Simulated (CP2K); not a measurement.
Crystal: GeSe.

```
CELL_PARAMETERS angstrom
10.79000 0.00000 0.00000
0.00000 3.82000 0.00000
0.00000 0.00000 4.38000
ATOMIC_POSITIONS crystal
Se 0.14800 0.25000 0.50300
Se 0.64800 0.25000 0.99700
Se 0.35200 0.75000 0.00300
Se 0.85200 0.75000 0.49700
Ge 0.87900 0.25000 0.10600
Ge 0.37900 0.25000 0.39400
Ge 0.62100 0.75000 0.60600
Ge 0.12100 0.75000 0.89400
```

Program: CP2K 2026.2. Alike in all runs: task atomic charges; potentials or basis POTENTIAL_UZH Se GTH-PBE-q6, Ge GTH-PBE-q4; DZVP-MOLOPT-PBE-GTH basis; no spin polarisation; cell as given; k mesh 2 × 5 × 5; smearing fermi-dirac 0.05 eV.

Task: Order these runs on this cell by their pressure, lowest first.
A. level HLE16
B. level RPBE
C. level BLYP
D. level PBEsol

Result: A (-6.1 GPa), D (2.4 GPa), B (5.1 GPa), C (8.5 GPa).

Caveats: the potentials were made for another functional, which shifts forces and pressure; the basis of atomic orbitals isn't converged, which shifts pressures, moduli and gaps; the potentials were made for a functional far from this one (some runs).

Runs at the PBE level aren't shown here.

Run times: 4 timed runs behind this (inputs of 8 atoms) took 23 to 25 s of wall time each, on one thread of Arm Neoverse V2. Launch command: `OMP_NUM_THREADS=1 cp2k.psmp -i gese_charges.inp -o gese_charges.out`. The hosts were shared with other jobs.
